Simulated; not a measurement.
Cs2TiW3O12 (R-3m) from a database of computed structures, relaxed with r2SCAN: the symmetry is R-3m (No. 166, trigonal); a = 7.283 Å, c = 17.699 Å in the conventional setting, 15.06 Å³ an atom. Around Cs lie 18 O at 3.21–3.76 Å; around Ti lie 6 O at 1.95 Å; around W lie 6 O at 1.87–1.93 Å; around O lie 2 W at 1.93 Å and 3 Cs at 3.27–3.76 Å; around O lie 1 W at 1.87 Å and 1 Ti at 1.95 Å and 3 Cs at 3.21–3.71 Å. The primitive cell holds 18 atoms in 271.04 Å³. Calculated for a static, non-magnetic cell.

Computed values: HSE06 (4×4×4) gives a least gap of 3.85 eV and a least direct gap of 3.97 eV. r2SCAN's ε∞ is 5.36.

(1) What is the density?

(2) At what wavelength does absorption set in by HSE06, excitons left aside?

(3) What refractive index and reflectivity at normal incidence follow, below the gap and above the phonons?

## Answers

(1) The cell holds 2 Cs, 1 Ti, 3 W, 12 O: M = 2×132.905 + 1×47.867 + 3×183.840 + 12×15.999 = 1057.18 u in V = 271.04 Å³. ρ = 1.66054 × M/V = 1.66054 × 1057.18/271.04 = 6.477 g/cm³, for the static r2SCAN lattice.

(2) λ = 1239.84 eV nm/E: 322 nm for the least gap, where it needs phonons and is weak, and 312 nm for direct transitions. That lies in the ultraviolet, so by this gap the crystal is transparent to visible light.

(3) n = √5.36 = 2.315; R = ((n − 1)/(n + 1))² = (1.315/3.315)² = 15.7 % a face.

No spin-orbit coupling is included; it can move band edges with weight on the heavy atoms by tenths of an eV.

For a response run the program warns that the ground state's bands aren't all converged, so ε∞ carries an extra error.

Run times: 5 timed runs behind this (inputs of 18 atoms) needed 4.3 s to 2.2 min of wall time each (median 10 s), on one NVIDIA H100 GPU, with 4 threads of AMD EPYC 7R13 (Zen 3). For example: r2SCAN relaxation, 10 s; HSE06 single point, 2.2 min. Each time covers all that its run computed. The hosts were shared with other jobs. The program was a development build.
